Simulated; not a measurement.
# Li2MnBr4: a trial structure relaxed, part 2 of 2

Aim: relax Li2MnBr4 from this start, structure listed in a database for this formula (Cmmm, No. 65), and see where it ends.

DFT PBE, scalar-relativistic, plane waves, PAW. The steps go on from the part before.

## Step 4: Variant: occupations.method fermi_dirac, occupations.width 0.15

Contents of input.yaml:

```yaml
crystal:
  lattice:
    - [3.9406962217, -5.5665005633, 0.0]
    - [3.9406962217, 5.5665005633, 0.0]
    - [0.0, 0.0, 3.8929674094]
  atoms:
    - { symbol: Li, position: [0.5, 0.0, 0.5] }
    - { symbol: Li, position: [0.0, 0.5, 0.5] }
    - { symbol: Mn, position: [0.0, 0.0, 0.0], spin: 4.85 }
    - { symbol: Br, position: [0.7627890282, 0.7627890282, 0.5] }
    - { symbol: Br, position: [0.2372109718, 0.2372109718, 0.5] }
    - { symbol: Br, position: [0.7582264025, 0.2417735975, 0.0] }
    - { symbol: Br, position: [0.2417735975, 0.7582264025, 0.0] }
basis:
  ecutwfc: 420
kpoints:
  mp_grid: { grid: [4, 4, 8] }
hamiltonian:
  xc: pbe
scf:
  occupations: { method: fermi_dirac, width: 0.15 }
output:
  forces: true
  eigenvalues: true
  stress: true
magnetization:
  spin_polarized: true
```

The run is started by

```
$ dft run input.yaml --threads 1 --pin off --max-ram 2560MiB --backend cpu --events-out ev --progress --plain --runs-dir out
```

Standard output, cut to the lines that bear on the results:

```text
Warning: RAYON_NUM_THREADS=1 ignored (pool sized by the plan → 1); use --threads N
band count auto-derived: 35 (N_el = 49.0; filled up to band 25; 34 by the electrons, moments and atoms)
[...]
Pseudopotentials: kind: paw
Pseudopotential: Li, paw, valence charge 3, recommended cutoff 420 eV (normal), Li.paw
Pseudopotential: Mn, paw, valence charge 15, recommended cutoff 420 eV (normal), Mn.paw
Pseudopotential: Br, paw, valence charge 7, recommended cutoff 420 eV (normal), Br.paw
Functional definition: PBE
[...]
Crystal: 7 atoms, lattice volume = 170.791 Å³
Basis set: ecut = 420 eV, 3351 PW (Γ), exchange–correlation on 96×96×54 points (8 copies of the dense FFT grid, shifted against one another)
Bands: 35, of which v1, the nominal top of the filled ones, is band 25 counted from 1 (24 counted from 0)
Symmetry: 8 space group operations
[...]
Magnetization: 4.9977 μB (26.9988 up, 22.0012 down)
Absolute magnetization: 5.0076 μB (∫|ρ↑−ρ↓|, with the PAW one-centre terms)
Spin contamination: 0.0084 ħ² per cell (⟨S²⟩ above its minimum at these occupations)
[...]
Free energy (F): -15449.500250 eV
[...]
E sigma→0 (E₀):  -15449.498825 eV
Entropy (-TS):   -0.002851 eV (-0.407 meV/atom)
Fermi energy:    4.605480 eV
[...]
--- Forces (eV/Å), atoms counted from 1 ---
  atom   1  Li     0.00000000     0.00000000     0.00000000
  atom   2  Li    -0.00000000    -0.00000000     0.00000000
  atom   3  Mn     0.00000000     0.00000000     0.00000000
  atom   4  Br     0.00081790     0.00000000     0.00000000
  atom   5  Br    -0.00081790     0.00000000     0.00000000
  atom   6  Br     0.00000000     0.00170820     0.00000000
  atom   7  Br     0.00000000    -0.00170820     0.00000000
[...]
--- Stress (GPa, compression-positive) ---
       -0.012763       0.000000       0.000000
        0.000000       0.005709       0.000000
        0.000000       0.000000       0.001678
  P = ⅓ Tr σ = -0.0018 GPa (-0.018 kbar)
--- Band table (eV; the first three rows and the last of 70) ---
[...]
```

Run time: 30 s. Hardware: 1 thread of Arm Neoverse V2, shared host; peak memory 0.61 GiB.

| run | ending | energy change | pressure (GPa) | gap (eV) | abs. moment (μB) | force (eV/Å) | cycles | time |
| --- | --- | --- | --- | --- | --- | --- | --- | --- |
| step 3 | converged | 0 | 0.0 | 1.77 | 5.01 | 0.00 | - | 2.6 min |
| variant | converged | +0.2 meV/atom (σ→0) | 0.0 | 1.77 | 5.01 | 0.00 | 11 | 30 s |

Changing the smearing hardly moves the energy: +0.2 meV/atom.

## Step 5: Results

This closing draws on all 2 parts. Changes of volume or cell count from the first structure of part 1.

Formation energies count from the elements, computed with the same settings in runs not shown here.

```
                          quantity                                                                       value
               cell (conventional)  a = 7.881 Å, b = 11.133 Å, c = 3.893 Å, α = 90.00°, β = 90.00°, γ = 90.00°
                       space group                                                               Cmmm (No. 65)
                            volume                                                               24.40 Å³/atom
                   gap on the mesh                                                                     1.77 eV
formation energy from the elements                                                              -1.220 eV/atom
                    largest moment                                                                     4.42 μB
```

The space group stayed Cmmm, and from the first guess the volume went from 23.61 to 24.40 Å³/atom. With -1.22 eV/atom it lies under the elements, which doesn't yet make it stable against other compounds of them.

These are semilocal Kohn-Sham gaps, which aren't the measured quantity. Such gaps usually fall short of the measured ones.
